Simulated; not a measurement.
**TiRu: pressure against volume**

Aim: scale the cell of TiRu up and down at fixed shape and fractional positions, and get the equilibrium volume and bulk modulus with LAPW, PAW and all-electron datasets made for the crystal.

Program: an electronic-structure code. Level of theory: DFT PBEsol, scalar-relativistic. These are calculated values, not measurements.

### 1 The starting structure

It takes space group Pm-3m (No. 221, cubic). The conventional cell has a = 3.070 Å, b = 3.070 Å, c = 3.070 Å, α = 90.00°, β = 90.00°, γ = 90.00°. Ti (site symmetry m-3m) is surrounded by 8 Ru at 2.66 Å. Around Ru (site symmetry m-3m) lie 8 Ti at 2.66 Å.

Coordinates:

```
Ti Ru
1.0
     3.06957    0.00000    0.00000
     0.00000    3.06957    0.00000
     0.00000    0.00000    3.06957
Ti Ru
1 1
Cartesian
  0.0000 0.0000 0.0000
  1.5348 1.5348 1.5348
```

Structure from a Materials Project entry, not relaxed further.

Atoms are numbered in the order of the input: Ti1, Ru2.

### 2 Volume × 0.95, LAPW

Input file input.yaml:

```yaml
crystal:
  lattice:
    - [3.0175333469, 0.0, 0.0]
    - [0.0, 3.0175333469, 0.0]
    - [0.0, 0.0, 3.0175333469]
  atoms:
    - { symbol: Ti, position: [0.0, 0.0, 0.0] }
    - { symbol: Ru, position: [0.5, 0.5, 0.5] }
kpoints:
  mp_grid: { grid: [11, 11, 11] }
scf:
  occupations: { method: fermi_dirac, width: 0.05 }
hamiltonian:
  xc: pbesol
  pseudopotentials: { kind: all_electron, lapw: { basis_error: 0.00025 } }
output:
  forces: true
  stress: true
  eigenvalues: true
```

Started as:

```
> dft run input.yaml --threads 1 --pin off --max-ram 2048MiB --backend cpu --events-out ev --progress --plain --runs-dir out
```

Log, cut to the lines that bear on the results:

```text
LAPW: plane waves up to 9.187 Å⁻¹, error target 2.5e-4 eV per atom; small_component_spin mean_spin; Ti in spheres of 1.287 Å, 18 of its electrons in bands, Dirac shells []; Ru in spheres of 1.326 Å, 32 of its electrons in bands, Dirac shells []
[...]
Pseudopotentials: kind: all_electron
Pseudopotential: Ti, LAPW, valence charge 18, Koelling and Harmon's equation, gaussian nucleus
Pseudopotential: Ru, LAPW, valence charge 32, Koelling and Harmon's equation, gaussian nucleus
Functional definition: PBEsol
[...]
Crystal: 2 atoms, lattice volume = 27.476 Å³
Basis set: ecut = 321.5427012151377 eV, 365 PW (Γ), exchange–correlation at level 2
Bands: 30, of which v1, the nominal top of the filled ones, is band 25 counted from 1 (24 counted from 0)
Symmetry: 48 space group operations
Space group: Pm-3m (ITA 221), of the structure as read, at distance tolerance 3.0e-5 Å
k-points: 56 of 1331
[...]
SCF iter   1: F=—  HF=-146443.397740 eV  |F-HF|=—  |Δ(HF+E_count)|=         —  Δρ=7.15e-2  dr2=1.66e0  ethr=3.31e-3  ⟨swp⟩=2.0  Hψ=10423  notcnv=0
[...]
the basis was enlarged: its passes take 1.3 MiB over the memory plan, 1 of 1 planned eigensolver slots
[...]
SCF iter  11: F=-146442.083884 eV  HF=-146442.083884 eV  |F-HF|=2.24e-8  |Δ(HF+E_count)|=   2.41e-8  Δρ=5.90e-6  dr2=1.68e-8  ethr=5.42e-10  ⟨swp⟩=2.0  Hψ=5049  notcnv=0
[...]
SCF converged after 11 iterations
Free energy (F): -146442.083884 eV
[...]
E sigma→0 (E₀):  -146442.081056 eV
Entropy (-TS):   -0.005655 eV (-2.828 meV/atom)
Fermi energy:    21.667363 eV
[...]
--- Forces (eV/Å), atoms counted from 1 ---
  atom   1  Ti    -0.00000000     0.00000000    -0.00000000
  atom   2  Ru     0.00000000     0.00000000     0.00000000
[...]
--- Stress (GPa, compression-positive) ---
        6.970907       0.000000       0.000000
        0.000000       6.970907       0.000000
        0.000000       0.000000       6.970907
  P = ⅓ Tr σ = 6.9709 GPa (69.709 kbar)
--- Band table (eV; the first three rows and the last of 56) ---
[...]
```

It took 25 s on 1 thread, shared host.

Result: pressure 6.97 GPa; no gap.

### 3 Volume × 0.95, PAW

input.yaml, as its differences from that of step 2:

```diff
@@ -14,3 +14,3 @@
   xc: pbesol
-  pseudopotentials: { kind: all_electron, lapw: { basis_error: 0.00025 } }
+  pseudopotentials: { kind: paw }
 output:
@@ -19 +19,2 @@
   eigenvalues: true
+  efg: { contact_densities: true }
```

Started as:

```
> dft run input.yaml --threads 1 --pin off --max-ram 2048MiB --backend cpu --events-out ev --progress --plain --runs-dir out
```

Log, cut to the lines that bear on the results:

```text
Ru: output.efg is read without spin–orbit coupling, which moves field gradients at and beside such atoms by some per cent and up to a factor of two; PAW files take it under magnetization.noncollinear and magnetization.spin_orbit
[...]
Pseudopotentials: kind: paw
Pseudopotential: Ti, paw, valence charge 12, recommended cutoff 420 eV (normal)
Pseudopotential: Ru, paw, valence charge 16, recommended cutoff 420 eV (normal)
[... 1 set-up line as earlier in the session ...]
[...]
Crystal: 2 atoms, lattice volume = 27.476 Å³
Basis set: ecut = 420 eV, 515 PW (Γ), exchange–correlation on 48×48×48 points (8 copies of the dense FFT grid, shifted against one another)
Bands: 18, of which v1, the nominal top of the filled ones, is band 14 counted from 1 (13 counted from 0)
[... 2 set-up lines as earlier in the session ...]
k-points: 56 of 1331
[...]
  atom   1  Ti    -0.00000000     0.00000000     0.00000000
  atom   2  Ru    -0.00000000    -0.00000000    -0.00000000
[...]
--- Stress (GPa, compression-positive) ---
        7.005118       0.000000       0.000000
        0.000000       7.005118       0.000000
        0.000000       0.000000       7.005118
  P = ⅓ Tr σ = 7.0051 GPa (70.051 kbar)
--- PAW observables at the nuclei: V_zz in 10²¹ V/m², potentials from the cell's mean, atoms counted from 1 ---
  atom   1  Ti V_zz =    +0.000000   η = 0.0000   by run symmetry: forbidden
            electrostatic potential = -2539.030664 V   contact ρ = 56647.134980 e/Å³
  atom   2  Ru V_zz =    -0.000000   η = 0.0000   by run symmetry: forbidden
            electrostatic potential = -6801.616760 V   contact ρ = 718386.259055 e/Å³
--- Band table (eV; the first three rows and the last of 56) ---
  k-point 0: bands = ["-52.3658", "-36.4808", "-22.3394", "-22.3394", "-22.3394", "-12.7111", "-12.7111", "-12.7111", "12.8821", "14.9822", "14.9822", "18.7138", "18.7138", "18.7138", "21.9028", "21.9028", "23.7886", "23.7886"]
[...]
```

It took 4.7 s on 1 thread, shared host.

Read from it: pressure 7.01 GPa; no gap.

### 4 Volume × 0.95, crystal datasets

input.yaml, as its differences from that of step 3:

```diff
@@ -14,3 +14,3 @@
   xc: pbesol
-  pseudopotentials: { kind: paw }
+  pseudopotentials: { kind: all_electron, datasets: crystal }
 output:
```

Started as:

```
> dft run input.yaml --threads 1 --pin off --max-ram 2048MiB --backend cpu --events-out ev --progress --plain --runs-dir out
```

Log, cut to the lines that bear on the results:

```text
[...]
band count auto-derived: 13 (N_el = 12.0; filled up to band 6; 10 by the electrons, moments and atoms)
Ru: output.efg is read without spin–orbit coupling, which moves field gradients at and beside such atoms by some per cent and up to a factor of two; PAW files take it under magnetization.noncollinear and magnetization.spin_orbit
[...]
[... 1 set-up line as earlier in the session ...]
Pseudopotential: Ti, paw, valence charge 12, recommended cutoff 340 eV (normal), Koelling and Harmon's equation, gaussian nucleus
Pseudopotential: Ru, paw, valence charge 16, recommended cutoff 340 eV (normal), Koelling and Harmon's equation, gaussian nucleus
[... 1 set-up line as earlier in the session ...]
[...]
Crystal: 2 atoms, lattice volume = 27.476 Å³
Basis set: ecut = 340 eV, 389 PW (Γ), exchange–correlation on 40×40×40 points (8 copies of the dense FFT grid, shifted against one another)
[...]
  atom   1  Ti    -0.00000000     0.00000000     0.00000000
  atom   2  Ru     0.00000000    -0.00000000    -0.00000000
[...]
--- Stress (GPa, compression-positive) ---
        6.973739       0.000000       0.000000
        0.000000       6.973739       0.000000
        0.000000       0.000000       6.973739
  P = ⅓ Tr σ = 6.9737 GPa (69.737 kbar)
  It holds what live shells' own plane waves past their cutoff add
--- PAW observables at the nuclei: V_zz in 10²¹ V/m², potentials from the cell's mean, atoms counted from 1 ---
  atom   1  Ti V_zz =    +0.000000   η = 0.0000   by run symmetry: forbidden
            electrostatic potential = -2537.518123 V   contact ρ = 56694.091588 e/Å³
  atom   2  Ru V_zz =    +0.000000   η = 0.0000   by run symmetry: forbidden
            electrostatic potential = -6799.912710 V   contact ρ = 718414.773313 e/Å³
--- Band table (eV; the first three rows and the last of 56) ---
  k-point 0: bands = ["14.2527", "16.3536", "16.3536", "20.0867", "20.0867", "20.0867", "23.2771", "23.2771", "25.1615", "25.1615", "25.1615"]
[...]
```

It took 8.4 s on 1 thread, shared host.

In short: pressure 6.97 GPa.

### 5 Volume × 0.975, LAPW

Input file input.yaml:

```yaml
crystal:
  lattice:
    - [3.0437740844, 0.0, 0.0]
    - [0.0, 3.0437740844, 0.0]
    - [0.0, 0.0, 3.0437740844]
  atoms:
    - { symbol: Ti, position: [0.0, 0.0, 0.0] }
    - { symbol: Ru, position: [0.5, 0.5, 0.5] }
kpoints:
  mp_grid: { grid: [11, 11, 11] }
scf:
  occupations: { method: fermi_dirac, width: 0.05 }
hamiltonian:
  xc: pbesol
  pseudopotentials: { kind: all_electron, lapw: { basis_error: 0.00025 } }
output:
  forces: true
  stress: true
  eigenvalues: true
```

Started as:

```
> dft run input.yaml --threads 1 --pin off --max-ram 2048MiB --backend cpu --events-out ev --progress --plain --runs-dir out
```

Log, cut to the lines that bear on the results:

```text
LAPW: plane waves up to 9.104 Å⁻¹, error target 2.5e-4 eV per atom; small_component_spin mean_spin; Ti in spheres of 1.298 Å, 18 of its electrons in bands, Dirac shells []; Ru in spheres of 1.338 Å, 32 of its electrons in bands, Dirac shells []
[...]
[... 4 set-up lines as earlier in the session ...]
[...]
Crystal: 2 atoms, lattice volume = 28.199 Å³
Basis set: ecut = 315.7760477903801 eV, 365 PW (Γ), exchange–correlation at level 2
Bands: 30, of which v1, the nominal top of the filled ones, is band 25 counted from 1 (24 counted from 0)
[... 2 set-up lines as earlier in the session ...]
k-points: 56 of 1331
[...]
SCF iter   1: F=—  HF=-146443.422068 eV  |F-HF|=—  |Δ(HF+E_count)|=         —  Δρ=6.95e-2  dr2=1.61e0  ethr=3.22e-3  ⟨swp⟩=2.0  Hψ=10423  notcnv=0
[...]
the basis was enlarged: its passes take 1.2 MiB over the memory plan, 1 of 1 planned eigensolver slots
[...]
SCF iter  11: F=-146442.100366 eV  HF=-146442.100366 eV  |F-HF|=5.94e-9  |Δ(HF+E_count)|=   4.89e-8  Δρ=4.62e-6  dr2=5.39e-9  ethr=4.69e-10  ⟨swp⟩=2.0  Hψ=5049  notcnv=0
[...]
SCF converged after 11 iterations
Free energy (F): -146442.100366 eV
[...]
E sigma→0 (E₀):  -146442.097517 eV
Entropy (-TS):   -0.005698 eV (-2.849 meV/atom)
Fermi energy:    21.003801 eV
[...]
--- Forces (eV/Å), atoms counted from 1 ---
  atom   1  Ti    -0.00000000     0.00000000    -0.00000000
  atom   2  Ru    -0.00000000     0.00000000     0.00000000
[...]
--- Stress (GPa, compression-positive) ---
        0.482105       0.000000       0.000000
        0.000000       0.482105       0.000000
        0.000000       0.000000       0.482105
  P = ⅓ Tr σ = 0.4821 GPa (4.821 kbar)
--- Band table (eV; the first three rows and the last of 56) ---
[...]
```

Wall time 29 s (1 thread, shared host).

In short: pressure 0.48 GPa; no gap.

### 6 Volume × 0.975, PAW

input.yaml, as its differences from that of step 5:

```diff
@@ -14,3 +14,3 @@
   xc: pbesol
-  pseudopotentials: { kind: all_electron, lapw: { basis_error: 0.00025 } }
+  pseudopotentials: { kind: paw }
 output:
@@ -19 +19,6 @@
   eigenvalues: true
+  efg: { contact_densities: true }
+  write_density: true
+  write_potential: true
+  elf: true
+  volumetric_format: npy
```

Started as:

```
> dft run input.yaml --threads 1 --pin off --max-ram 2048MiB --backend cpu --events-out ev --progress --plain --runs-dir out
```

Log, cut to the lines that bear on the results:

```text
Ru: output.efg is read without spin–orbit coupling, which moves field gradients at and beside such atoms by some per cent and up to a factor of two; PAW files take it under magnetization.noncollinear and magnetization.spin_orbit
[...]
[... 4 set-up lines as earlier in the session ...]
[...]
Crystal: 2 atoms, lattice volume = 28.199 Å³
Basis set: ecut = 420 eV, 515 PW (Γ), exchange–correlation on 48×48×48 points (8 copies of the dense FFT grid, shifted against one another)
Bands: 18, of which v1, the nominal top of the filled ones, is band 14 counted from 1 (13 counted from 0)
[... 2 set-up lines as earlier in the session ...]
k-points: 56 of 1331
[...]
  atom   1  Ti    -0.00000000     0.00000000     0.00000000
  atom   2  Ru     0.00000000    -0.00000000    -0.00000000
[...]
--- Stress (GPa, compression-positive) ---
        0.516508       0.000000       0.000000
        0.000000       0.516508       0.000000
        0.000000       0.000000       0.516508
  P = ⅓ Tr σ = 0.5165 GPa (5.165 kbar)
--- PAW observables at the nuclei: V_zz in 10²¹ V/m², potentials from the cell's mean, atoms counted from 1 ---
  atom   1  Ti V_zz =    +0.000000   η = 0.0000   by run symmetry: forbidden
            electrostatic potential = -2538.271392 V   contact ρ = 56646.757280 e/Å³
  atom   2  Ru V_zz =    -0.000000   η = 0.0000   by run symmetry: forbidden
            electrostatic potential = -6800.949746 V   contact ρ = 718384.136488 e/Å³
--- Band table (eV; the first three rows and the last of 56) ---
  k-point 0: bands = ["-52.9451", "-37.1447", "-22.9170", "-22.9170", "-22.9170", "-13.3786", "-13.3786", "-13.3786", "12.3611", "14.5601", "14.5601", "18.1537", "18.1537", "18.1537", "21.2447", "21.2447", "23.0562", "23.0562"]
[...]
```

Wall time 5.7 s (1 thread, shared host).

In short: pressure 0.52 GPa; no gap.

(Part 1 of 2 ends here.)
